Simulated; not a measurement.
The system is CuO (Tenorite).

```
Cu O
1.0
     2.34185   -1.71130    0.00000
     2.34185    1.71130    0.00000
    -0.85003    0.00000    5.05787
Cu O
2 2
Cartesian
  0.7459 -0.8557 2.5289
  1.1709 0.8557 0.0000
  1.7043 0.2793 3.7934
  2.1293 -0.2793 1.2645
```

| Item | Value |
| --- | --- |
| Program | unnamed code |
| Task | relaxation of cell and atoms |
| Functional | revPBE |
| Dispersion | D4 |
| Potentials or basis | built-in PAW |
| Cutoff | 420 eV (not typed: the program's choice for these potentials) |
| k mesh | 10 × 10 × 5 |
| Occupations | fermi-dirac, width 0.05 eV |
| Spin | no spin polarisation |

At the start: volume 10.13 Å³/atom.

**Question.** How do energy, volume and symmetry change on relaxing?

**Answer.** It ends after 27 steps and the volume is 10.85 Å³/atom (+7.1 %); space group P4_2/mmc (No. 131, to 0.05 Å).

The path:
| step | energy change (eV) | largest force (eV/Å) | volume (Å³) |
| --- | --- | --- | --- |
| 1 | 0.0000 | 0.2085 | 40.54 |
| 2 | -0.0071 | 0.1850 | 40.91 |
| 3 | -0.0187 | 0.0771 | 41.76 |
| 4 | -0.0216 | 0.0193 | 41.86 |
| 5 | -0.0237 | 0.0003 | 41.97 |
| 6 | -0.0235 | 0.0002 | 42.06 |
| 7 | -0.0235 | 0.0001 | 42.06 |
| 8 | -0.0379 | 0.0014 | 42.06 |
| 9 | -0.0422 | 0.0007 | 42.52 |
| 10 | -0.0421 | 0.0112 | 42.94 |
| 11 | -0.0426 | 0.0002 | 42.86 |
| 12 | -0.0426 | 0.0007 | 42.86 |
| 13 | -0.0503 | 0.0000 | 42.86 |
| 14 | -0.0524 | 0.0021 | 43.07 |
| 15 | -0.0522 | 0.0037 | 43.28 |
| 16 | -0.0524 | 0.0004 | 43.23 |
| 17 | -0.0562 | 0.0017 | 43.23 |
| 18 | -0.0572 | 0.0079 | 43.33 |
| 19 | -0.0571 | 0.0043 | 43.35 |
| 20 | -0.0583 | 0.0050 | 43.35 |
| 21 | -0.0586 | 0.0008 | 43.38 |
| 22 | -0.0586 | 0.0003 | 43.40 |
| 23 | -0.0590 | 0.0000 | 43.40 |
| 24 | -0.0591 | 0.0004 | 43.41 |
| 25 | -0.0592 | 0.0005 | 43.41 |
| 26 | -0.0592 | 0.0005 | 43.41 |
| 27 | -0.0592 | 0.0006 | 43.41 |

Final structure:
```cif
data_structure
_symmetry_space_group_name_H-M 'P 1'
_symmetry_Int_Tables_number 1
_cell_length_a 2.8984
_cell_length_b 2.8984
_cell_length_c 5.1676
_cell_angle_alpha 90.086
_cell_angle_beta 90.086
_cell_angle_gamma 89.514
_cell_volume 43.41
loop_
_atom_site_label
_atom_site_type_symbol
_atom_site_fract_x
_atom_site_fract_y
_atom_site_fract_z
_atom_site_occupancy
Cu1 Cu 0.50000 0.00000 0.50000 1
Cu2 Cu 0.00000 0.50000 0.00000 1
O1 O 0.49941 0.50059 0.75000 1
O2 O 0.50059 0.49941 0.25000 1
```

Caveat: the plane-wave basis is chosen anew once the cell has moved, so the energies of steps on either side of that aren't comparable; the pressure holds a Pulay correction of +0.6 GPa for the finite cutoff; the run has no spin polarisation; the PAW data sets come from PBE, with cores solved anew for the run's functional, which leaves a small shift of forces and pressure.

The revPBE+D4 cell relaxation behind this (4 atoms in its input) needed 4.7 min on 2 threads of Intel Xeon at 2.5 GHz (Skylake/Cascade Lake), with a peak memory of 0.46 GiB. Command: `dft run input.yaml --threads 2 --pin off --max-ram 5632MiB --backend cpu --events-out ev --progress --plain --runs-dir out`. The host was shared, and the program was a development build.
